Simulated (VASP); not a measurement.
Crystal: Ba2IrO4.

```
Ba Ir O
1.0
    -2.01654    2.01654    6.71838
     2.01654   -2.01654    6.71838
     2.01654    2.01654   -6.71838
Ba Ir O
2 1 4
Direct
  0.35491 0.35491 0.00000
  0.64509 0.64509 0.00000
  0.00000 0.00000 0.00000
  0.50000 0.00000 0.50000
  0.15421 0.15421 0.00000
  0.84579 0.84579 0.00000
  0.00000 0.50000 0.50000
```

The cell is a database's computed one.

* Program: VASP 6.6.1
* Task: relaxation of cell and atoms
* Functional: LDA
* Potentials or basis: VASP PAW LDA potentials, release 64 (Ba_sv, Ir, O)
* Cutoff: 600 eV
* k mesh: 14 × 14 × 14
* Occupations: methfessel-paxton, width 0.1 eV
* Spin: no spin polarisation

At the start: pressure -6.9 GPa; volume 15.61 Å³/atom.

Task: How do energy, volume and symmetry change on relaxing?

Result: Over 10 steps the energy falls by 17.5 meV/atom and the volume is 14.82 Å³/atom (-5.0 %); space group I4/mmm (No. 139, to 0.05 Å).

The path:
| step | energy change (eV) | largest force (eV/Å) | pressure (GPa) | volume (Å³) |
| --- | --- | --- | --- | --- |
| 1 | 0.0000 | 0.2508 | -6.94 | 109.28 |
| 2 | 0.0375 | 0.8294 | 9.49 | 98.93 |
| 3 | -0.1176 | 0.1990 | -0.20 | 104.25 |
| 4 | -0.1177 | 0.2092 | -0.04 | 104.15 |
| 5 | -0.1209 | 0.0718 | 0.04 | 103.92 |
| 6 | -0.1214 | 0.0375 | 0.09 | 103.79 |
| 7 | -0.1223 | 0.0088 | -0.10 | 103.83 |
| 8 | -0.1223 | 0.0093 | -0.10 | 103.83 |
| 9 | -0.1223 | 0.0134 | 0.12 | 103.69 |
| 10 | -0.1224 | 0.0057 | 0.00 | 103.77 |

Final structure:
```
CELL_PARAMETERS angstrom
-1.98527 1.98527 6.58215
1.98527 -1.98527 6.58215
1.98527 1.98527 -6.58215
ATOMIC_POSITIONS crystal
Ba 0.35433 0.35433 0.00000
Ba 0.64567 0.64567 0.00000
Ir 0.00000 0.00000 0.00000
O 0.50000 0.00000 0.50000
O 0.15504 0.15504 0.00000
O 0.84496 0.84496 0.00000
O 0.00000 0.50000 0.50000
```

Caveat: an odd number of electrons without spin polarisation forces a metal; a magnetic or distorted state may lie lower.

Time and hardware: the LDA cell relaxation behind this (7 atoms in its input) needed 61 min of wall time on 2 MPI ranks of Intel Xeon 6975P-C (Granite Rapids). Command: `mpirun -np 2 vasp_std > vasp.out`. The host was shared, so the time is rough.
